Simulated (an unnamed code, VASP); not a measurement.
This is a calculation of TiSe for the unnamed code.

File input.yaml:

```yaml
crystal:
  lattice:
    - [4.178357, 0.0, 0.0]
    - [0.0, 4.178357, 0.0]
    - [0.0, 0.0, 5.984423]
  atoms:
    - { symbol: Se, position: [0.002987, 0.50395, 0.760976] }
    - { symbol: Se, position: [0.492744, -0.004748, 0.236949] }
    - { symbol: Ti, position: [-0.001624, -0.000186, 0.003863] }
    - { symbol: Ti, position: [0.500825, 0.502985, 0.005702] }
hamiltonian:
  xc: pbe
  pseudopotentials: { kind: paw }
kpoints:
  mp_grid: { grid: [7, 7, 5] }
scf:
  occupations: { method: fermi_dirac, width: 0.05 }
output:
  forces: true
  stress: true
  eigenvalues: true
```

Potentials or basis: unnamed-code PAW.

The run is started by

```console
$ dft run input.yaml --threads 2 --pin off --max-ram 5120MiB --backend cpu --events-out ev --progress --plain --runs-dir out
```

Task: Set up the same calculation for VASP 6.6.1. Potentials there: VASP PAW PBE potentials, release 64 (Se, Ti_sv).

Result: As run (the cutoff follows the program's own potentials):

Contents of INCAR:

```
  PREC = Accurate
  ENCUT = 520
  EDIFF = 1E-7
  ISMEAR = -1
  SIGMA = 0.05
  LREAL = False
  LASPH = True
  NELM = 60
  ALGO = Normal
  ISIF = 2
  LWAVE = False
  LCHARG = True
  GGA = PE
  LELF = True
  LVHAR = True
  NBANDS = 26
```

Contents of KPOINTS:

```
regular mesh
0
Gamma
  7 7 5
```

The input POSCAR:

```
TiSe
1.0
    4.1783570000      0.0000000000      0.0000000000
    0.0000000000      4.1783570000      0.0000000000
    0.0000000000      0.0000000000      5.9844230000
Se Ti
2 2
Direct
    0.0029870000      0.5039500000      0.7609760000
    0.4927440000     -0.0047480000      0.2369490000
   -0.0016240000     -0.0001860000      0.0038630000
    0.5008250000      0.5029850000      0.0057020000
```

Potentials or basis: VASP PAW PBE potentials, release 64 (Se, Ti_sv).

The run is started by

```sh
$ cat potpaw_PBE.64/Se/POTCAR potpaw_PBE.64/Ti_sv/POTCAR > POTCAR
$ mpirun -np 1 vasp_std > vasp.out
```

Both were run:

|  | VASP | unnamed code | unnamed code less VASP |
| --- | --- | --- | --- |
| gap on the k mesh at the Fermi level (eV) | none | none | - |
| pressure (GPa) | 0.3 | 0.2 | -0.10 |
| largest component of the traceless stress (GPa) | 0.90 | 0.90 | -0.007 |
| rms of the force components (eV/Å) | 0.241 | 0.237 | -0.0032 |

Atom by atom the forces differ by 0.009 eV/Å (rms over components). A gap of «none» marks a metal or a gap that the smearing closes. The two sets of potentials don't hold the same shells in valence.

Time and hardware:

- unnamed code: 30 s of wall time on 2 threads of an Intel Xeon at 2.5 GHz (Skylake/Cascade Lake), started by `dft run input.yaml --threads 2 --pin off --max-ram 5120MiB --backend cpu --events-out ev --progress --plain --runs-dir out`.

Each run was timed once on a shared host, so it is rough. A time includes anything else that the run computed. The unnamed code was a development build. These times show the scale of the cost.
